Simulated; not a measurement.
# Step by step: ThIn$_{3}$, 20 steps of 2.0 fs from 1200 K

All numbers below come from an electronic-structure code, DFT, PBE, all-electron LAPW, scalar-relativistic.

Command: `dft run input.yaml --threads 2 --pin off --max-ram 6144MiB --backend cpu --events-out ev --progress --plain --runs-dir out` The run took 18 min on 2 threads of Arm Neoverse N1, with other jobs on the host, peak memory 0.57 GiB.

```yaml
crystal:
  lattice:
    - [4.96, 0.0, 0.0]
    - [0.0, 4.96, 0.0]
    - [0.0, 0.0, 4.96]
  atoms:
    - { symbol: Th, position: [0.0, 0.0, 0.0] }
    - { symbol: In, position: [0.0, 0.5, 0.5] }
    - { symbol: In, position: [0.5, 0.0, 0.5] }
    - { symbol: In, position: [0.5, 0.5, 0.0] }
kpoints:
  mp_grid: { grid: [4, 4, 4] }
scf:
  occupations: { method: fermi_dirac, width: 0.08 }
hamiltonian:
  xc: pbe
  pseudopotentials: { kind: all_electron, lapw: { basis_error: 0.001 } }
output:
  forces: true
  stress: true
md:
  timestep: 2.0
  n_steps: 20
  ensemble: nve
  temperature: 1200
  initial_velocities: maxwell_boltzmann
  seed: 751275
```

No spin–orbit coupling, which matters for the heavy atoms here.

The geometry is COD entry 1539567, unchecked; take it as a test cell.

Each frame lists Cartesian positions (Å) and forces (eV/Å). Free energies count from the first step, -1199441.8348 eV.

Step 0 (t = 0.0 fs): E = 0.0 meV, T = 1200 K, conserved energy 0.0 meV

```
Th    0.0000    0.0000    0.0000     0.000   0.000   0.000
In    0.0000    2.4800    2.4800     0.000   0.000   0.000
In    2.4800    0.0000    2.4800     0.000   0.000   0.000
In    2.4800    2.4800    0.0000     0.000   0.000   0.000
```

Step 1 (t = 2.0 fs): E = +0.3 meV, T = 1199 K, conserved energy 0.0 meV

```
Th    0.0016    0.0016    0.0040     0.006   0.002  -0.020
In   -0.0099    2.4796    2.4746     0.013   0.001   0.018
In    2.4851   -0.0075    2.4828    -0.014   0.009  -0.002
In    2.4815    2.4846   -0.0055    -0.005  -0.011   0.004
```

Step 2 (t = 4.0 fs): E = +1.0 meV, T = 1197 K, conserved energy 0.0 meV

```
Th    0.0032    0.0032    0.0080     0.012   0.003  -0.040
In   -0.0197    2.4793    2.4693     0.026   0.001   0.036
In    2.4902   -0.0150    2.4856    -0.027   0.019  -0.004
In    2.4830    2.4892   -0.0111    -0.010  -0.023   0.009
```

Step 3 (t = 6.0 fs): E = +2.3 meV, T = 1194 K, conserved energy 0.0 meV

```
Th    0.0049    0.0048    0.0120     0.018   0.005  -0.060
In   -0.0295    2.4789    2.4639     0.038   0.001   0.053
In    2.4952   -0.0225    2.4885    -0.041   0.028  -0.006
In    2.4845    2.4938   -0.0166    -0.015  -0.035   0.013
```

Step 4 (t = 8.0 fs): E = +4.1 meV, T = 1189 K, conserved energy 0.0 meV

```
Th    0.0065    0.0064    0.0159     0.024   0.006  -0.080
In   -0.0394    2.4785    2.4586     0.051   0.002   0.071
In    2.5003   -0.0299    2.4913    -0.055   0.038  -0.008
In    2.4860    2.4984   -0.0221    -0.020  -0.046   0.018
```

Step 5 (t = 10.0 fs): E = +6.5 meV, T = 1183 K, conserved energy 0.0 meV

```
Th    0.0081    0.0081    0.0199     0.030   0.008  -0.100
In   -0.0492    2.4781    2.4533     0.064   0.002   0.088
In    2.5053   -0.0374    2.4941    -0.069   0.048  -0.010
In    2.4875    2.5030   -0.0276    -0.025  -0.058   0.022
```

Step 6 (t = 12.0 fs): E = +9.3 meV, T = 1176 K, conserved energy 0.0 meV

```
Th    0.0097    0.0097    0.0239     0.036   0.010  -0.120
In   -0.0590    2.4778    2.4480     0.077   0.002   0.105
In    2.5103   -0.0449    2.4969    -0.082   0.058  -0.013
In    2.4890    2.5075   -0.0331    -0.031  -0.069   0.027
```

Step 7 (t = 14.0 fs): E = +12.7 meV, T = 1167 K, conserved energy 0.0 meV

```
Th    0.0114    0.0113    0.0278     0.042   0.011  -0.139
In   -0.0687    2.4774    2.4428     0.090   0.001   0.122
In    2.5153   -0.0523    2.4997    -0.096   0.069  -0.015
In    2.4905    2.5121   -0.0386    -0.036  -0.081   0.032
```

Step 8 (t = 16.0 fs): E = +16.5 meV, T = 1157 K, conserved energy 0.0 meV

```
Th    0.0130    0.0129    0.0317     0.048   0.013  -0.158
In   -0.0785    2.4770    2.4376     0.104   0.001   0.139
In    2.5202   -0.0597    2.5025    -0.110   0.080  -0.018
In    2.4919    2.5166   -0.0441    -0.041  -0.093   0.037
```

Step 9 (t = 18.0 fs): E = +20.9 meV, T = 1146 K, conserved energy 0.0 meV

```
Th    0.0147    0.0145    0.0356     0.054   0.014  -0.177
In   -0.0882    2.4767    2.4324     0.117   0.000   0.156
In    2.5252   -0.0671    2.5053    -0.124   0.091  -0.021
In    2.4934    2.5210   -0.0496    -0.046  -0.105   0.042
```

Step 10 (t = 20.0 fs): E = +25.7 meV, T = 1134 K, conserved energy 0.0 meV

```
Th    0.0163    0.0162    0.0394     0.060   0.016  -0.196
In   -0.0978    2.4763    2.4273     0.131  -0.001   0.172
In    2.5300   -0.0744    2.5081    -0.139   0.103  -0.024
In    2.4948    2.5255   -0.0550    -0.052  -0.117   0.048
```

Step 11 (t = 22.0 fs): E = +31.1 meV, T = 1120 K, conserved energy 0.0 meV

```
Th    0.0180    0.0178    0.0432     0.066   0.017  -0.214
In   -0.1074    2.4759    2.4222     0.144  -0.003   0.187
In    2.5349   -0.0817    2.5109    -0.153   0.115  -0.027
In    2.4962    2.5299   -0.0605    -0.057  -0.129   0.053
```

Step 12 (t = 24.0 fs): E = +36.9 meV, T = 1105 K, conserved energy 0.0 meV

```
Th    0.0197    0.0194    0.0470     0.072   0.019  -0.232
In   -0.1170    2.4756    2.4173     0.158  -0.005   0.203
In    2.5396   -0.0890    2.5137    -0.167   0.128  -0.031
In    2.4976    2.5342   -0.0659    -0.063  -0.142   0.060
```

Step 13 (t = 26.0 fs): E = +43.2 meV, T = 1089 K, conserved energy 0.0 meV

```
Th    0.0214    0.0210    0.0507     0.078   0.020  -0.249
In   -0.1265    2.4752    2.4124     0.172  -0.007   0.218
In    2.5443   -0.0962    2.5164    -0.182   0.141  -0.035
In    2.4990    2.5385   -0.0713    -0.069  -0.154   0.066
```

Step 14 (t = 28.0 fs): E = +50.1 meV, T = 1071 K, conserved energy 0.0 meV

```
Th    0.0231    0.0227    0.0544     0.084   0.022  -0.266
In   -0.1360    2.4748    2.4075     0.187  -0.010   0.232
In    2.5490   -0.1034    2.5192    -0.196   0.155  -0.039
In    2.5003    2.5428   -0.0767    -0.074  -0.167   0.073
```

Step 15 (t = 30.0 fs): E = +57.3 meV, T = 1053 K, conserved energy 0.0 meV

```
Th    0.0248    0.0243    0.0581     0.090   0.023  -0.283
In   -0.1454    2.4744    2.4027     0.201  -0.013   0.246
In    2.5536   -0.1105    2.5219    -0.211   0.170  -0.043
In    2.5017    2.5470   -0.0821    -0.080  -0.179   0.080
```

Step 16 (t = 32.0 fs): E = +65.0 meV, T = 1033 K, conserved energy 0.0 meV

```
Th    0.0265    0.0260    0.0617     0.096   0.024  -0.299
In   -0.1547    2.4741    2.3981     0.216  -0.017   0.259
In    2.5581   -0.1176    2.5246    -0.226   0.185  -0.048
In    2.5030    2.5511   -0.0874    -0.086  -0.192   0.087
```

Step 17 (t = 34.0 fs): E = +73.1 meV, T = 1012 K, conserved energy 0.0 meV

```
Th    0.0283    0.0276    0.0653     0.102   0.025  -0.314
In   -0.1639    2.4737    2.3935     0.230  -0.021   0.272
In    2.5626   -0.1246    2.5274    -0.241   0.201  -0.053
In    2.5042    2.5552   -0.0927    -0.092  -0.205   0.095
```

Step 18 (t = 36.0 fs): E = +81.6 meV, T = 990 K, conserved energy 0.0 meV

```
Th    0.0300    0.0292    0.0688     0.108   0.026  -0.329
In   -0.1731    2.4733    2.3890     0.245  -0.025   0.285
In    2.5669   -0.1316    2.5300    -0.255   0.218  -0.058
In    2.5055    2.5592   -0.0980    -0.098  -0.218   0.103
```

Step 19 (t = 38.0 fs): E = +90.5 meV, T = 967 K, conserved energy 0.0 meV

```
Th    0.0318    0.0309    0.0722     0.113   0.026  -0.344
In   -0.1822    2.4729    2.3846     0.261  -0.030   0.296
In    2.5712   -0.1384    2.5327    -0.270   0.235  -0.064
In    2.5067    2.5631   -0.1032    -0.104  -0.231   0.112
```

Step 20 (t = 40.0 fs): E = +99.8 meV, T = 943 K, conserved energy 0.0 meV

```
Th    0.0336    0.0326    0.0756     0.119   0.027  -0.358
In   -0.1912    2.4725    2.3803     0.276  -0.035   0.308
In    2.5754   -0.1452    2.5354    -0.285   0.253  -0.070
In    2.5078    2.5669   -0.1084    -0.110  -0.244   0.121
```

Question: What is the mean temperature over the last 11 frames?

Answer: 1047 K; so short a run of so small a cell isn't equilibrated.
